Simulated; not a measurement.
**Ga on a Zn site in ZnO**

These are results of an electronic-structure code, DFT PBE, scalar-relativistic, plane waves, PAW, not measurements. Run with 420 eV cutoff, 2×2×2 k-mesh, Gaussian smearing of 0.01 eV, collinear spin in charge 0 alone.

Host crystal, relaxed:

```yaml
crystal:
  lattice:
    - [0.00000, 2.30899, 2.30899]
    - [2.30899, 0.00000, 2.30899]
    - [2.30899, 2.30899, 0.00000]
  atoms:
    - { symbol: Zn, position: [0.00000, 0.00000, 0.00000] }
    - { symbol: O, position: [0.75000, 0.75000, 0.75000] }
```

Supercell of 32 atoms, rows in host cell vectors: -3 1 1; 1 -3 1; 1 1 1. Atoms relax at the host's cell, keeping the symmetry that the supercell leaves at the site. The cell is small, so energies carry finite-size errors of tenths of an eV. The host's Kohn–Sham gap is 0.64 eV.

Defect: Ga on a Zn site, charge +1.

Command:

```bash
dft run input.yaml --threads 4 --pin off --max-ram 8192MiB --backend cpu --events-out ev --progress --plain --runs-dir out
```

The input:

```yaml
crystal:
  lattice:
    - [4.6179891406, -4.6179891406, -4.6179891406]
    - [-4.6179891406, 4.6179891406, -4.6179891406]
    - [4.6179891406, 4.6179891406, 4.6179891406]
  atoms:
    - { symbol: Ga, position: [0.0, 0.25, 0.75] }
    - { symbol: Zn, position: [0.0, 0.0009592674, 0.0030373968] }
    - { symbol: Zn, position: [0.7509592674, 0.5030373968, 0.75] }
    - { symbol: Zn, position: [0.0, 0.75, 0.25] }
    - { symbol: Zn, position: [0.7509592674, 0.25, 0.0030373968] }
    - { symbol: Zn, position: [0.0, 0.5030373968, 0.5009592674] }
    - { symbol: Zn, position: [0.7469626032, -0.0030373968, 0.2479218706] }
    - { symbol: Zn, position: [0.5, 0.75, 0.75] }
    - { symbol: Zn, position: [0.5020781294, 0.4990407326, -0.0009592674] }
    - { symbol: Zn, position: [0.7469626032, 0.7479218706, 0.4969626032] }
    - { symbol: Zn, position: [0.2530373968, 0.0009592674, 0.75] }
    - { symbol: Zn, position: [0.5, 0.25, 0.25] }
    - { symbol: Zn, position: [0.4979218706, -0.0030373968, 0.4969626032] }
    - { symbol: Zn, position: [0.2490407326, 0.7520781294, -0.0009592674] }
    - { symbol: Zn, position: [0.2490407326, 0.4990407326, 0.2520781294] }
    - { symbol: Zn, position: [0.2530373968, 0.25, 0.5009592674] }
    - { symbol: O, position: [0.7610786212, 0.25, 0.75] }
    - { symbol: O, position: [0.7501429051, 0.0001429051, 0.0011064304] }
    - { symbol: O, position: [0.5009635252, 0.4998570949, 0.75] }
    - { symbol: O, position: [0.7488935696, 0.7490364748, 0.2490364748] }
    - { symbol: O, position: [0.5009635252, 0.25, -0.0001429051] }
    - { symbol: O, position: [0.7501429051, 0.5011064304, 0.5001429051] }
    - { symbol: O, position: [0.4990364748, -0.0011064304, 0.2490364748] }
    - { symbol: O, position: [0.2498570949, 0.7509635252, 0.75] }
    - { symbol: O, position: [0.2389213788, 0.4889213788, -0.0110786212] }
    - { symbol: O, position: [0.4990364748, 0.7490364748, 0.4988935696] }
    - { symbol: O, position: [0.0, 0.0110786212, 0.75] }
    - { symbol: O, position: [0.2498570949, 0.25, 0.2509635252] }
    - { symbol: O, position: [0.2511064304, 0.0001429051, 0.5001429051] }
    - { symbol: O, position: [0.0, 0.7509635252, -0.0001429051] }
    - { symbol: O, position: [0.0, 0.4998570949, 0.2509635252] }
    - { symbol: O, position: [0.0, 0.25, 0.5110786212] }
  host:
    lattice:
      - [0.0, 2.3089945703, 2.3089945703]
      - [2.3089945703, 0.0, 2.3089945703]
      - [2.3089945703, 2.3089945703, 0.0]
    atoms:
      - { symbol: Zn, position: [0.0, 0.0, 0.0] }
      - { symbol: O, position: [0.75, 0.75, 0.75] }
total_charge: 1
basis:
  ecutwfc: 420
  xc_grid: 2
kpoints:
  mp_grid: { grid: [2, 2, 2], shift: [0.0, 0.0, 0.0] }
hamiltonian:
  xc: pbe
scf:
  occupations: { method: gaussian, width: 0.01 }
output:
  forces: true
  stress: false
  eigenvalues: true
  charged_corrections:
    defect_position: [0.0, 0.25, 0.75]
    epsilon: [[11.2379, 0.0, 0.0], [0.0, 11.2379, 0.0], [0.0, 0.0, 11.2379]]
  write_density: true
  write_potential: true
  elf: true
  volumetric_format: npy
relax:
  adjacent_minimum: "off"
  f_tol: 0.025
  max_steps: 45
```

From the output:

```
Warning: RAYON_NUM_THREADS=4 ignored (pool sized by the plan → 4); use --threads N
Crystal: 32 atoms, lattice volume = 393.930 Å³
Basis set: ecut = 420 eV, 7803 PW (Γ), exchange–correlation on 108×108×108 points (8 copies of the dense FFT grid, shifted against one another)
Bands: 176, of which v1, the nominal top of the filled ones, is band 144 counted from 1 (143 counted from 0)
Symmetry: 24 space group operations
Space group: I-43m (ITA 217), of the structure as read, at distance tolerance 7.3e-5 Å
k-points: 3 of 8
relax step   1: F+E_penalty+E_count = -62662.22732343 eV  Δ(F+E_penalty+E_count) = +0.000e0 eV  max|allowed force component| = 1.573e-1 eV/Å  Δτ_max = 0.0000 Å
relax step   2: F+E_penalty+E_count = -62662.23464668 eV  Δ(F+E_penalty+E_count) = -7.323e-3 eV  max|allowed force component| = 8.554e-2 eV/Å  Δτ_max = 0.0061 Å
relax step   3: F+E_penalty+E_count = -62662.23752777 eV  Δ(F+E_penalty+E_count) = -2.881e-3 eV  max|allowed force component| = 2.658e-3 eV/Å  Δτ_max = 0.0075 Å
SCF converged after 7 iterations
Free energy (F): -62662.237528 eV
E sigma→0 (E₀):  -62662.237528 eV
Fermi energy:    7.048426 eV
```

The relaxation gained 0.01 eV in 3 steps. The run took 20 s on 4 threads of Arm Neoverse V1, on a shared host, peak memory 1.3 GiB.